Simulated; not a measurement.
The system is NiO2.

```
Ni O
1.0
     2.43770   -1.40705    0.00000
     2.43770    1.40705    0.00000
    -1.60732    0.00000    4.52531
Ni O
1 2
Direct
  0.00000 0.00000 0.00000
  0.26200 0.26200 0.76900
  0.73800 0.73800 0.23100
```

Base run:

```yaml
Program: an electronic-structure code
Functional: PBEsol
Potentials_or_basis: built-in PAW
Cutoff: "420 eV (not typed: the program's choice for these potentials)"
k_mesh: 11 × 11 × 6
Occupations: fermi-dirac, width 0.05 eV
Spin: collinear spin, ferromagnetic start
Starting_moments: "[1.0, 0.0, 0.0] μB"
```

Its results: band gap on the k mesh 0.67 eV, indirect (least direct gap 0.82 eV); pressure -17.4 GPa; net moment 0.00 μB per cell; largest force 2.117 eV/Å.

Problem. The run is repeated on the same cell with these changes: functional from PBEsol to r2SCAN; cutoff from 420 eV (not typed: the program's choice for these potentials) to 500 eV (not typed: the program's choice for these potentials). What comes out?

Solution. Band gap on the k mesh 1.14 eV, indirect (least direct gap 1.30 eV); pressure -18.4 GPa; net moment 0.00 μB per cell; largest force 2.226 eV/Å.

r2SCAN gives the wider gap, since meta-GGAs in the generalised Kohn-Sham scheme recover part of the derivative discontinuity.

Caveats: the PAW data sets come from PBE, with cores solved anew for the run's functional, which leaves a small shift of forces and pressure; forces of over 1 eV/Å show positions far from the minimum, so gaps and moduli don't describe the material at rest; the starting moments weren't kept; the magnetic or orbital state may not be the lowest (some runs).

Wall times with 3 atoms in the input: PBEsol band structure, 28 s on one thread of Intel Xeon at 2.3 GHz; r2SCAN band structure, 31 s on 2 threads of Intel Xeon Platinum 8375C (Ice Lake). Launch command of the longer: `dft run input.yaml --threads 2 --pin off --max-ram 5632MiB --backend cpu --events-out ev --progress --plain --runs-dir out`. The times give a sense of scale, and aren't a controlled comparison. The hosts were shared with other jobs. The program was a development build.
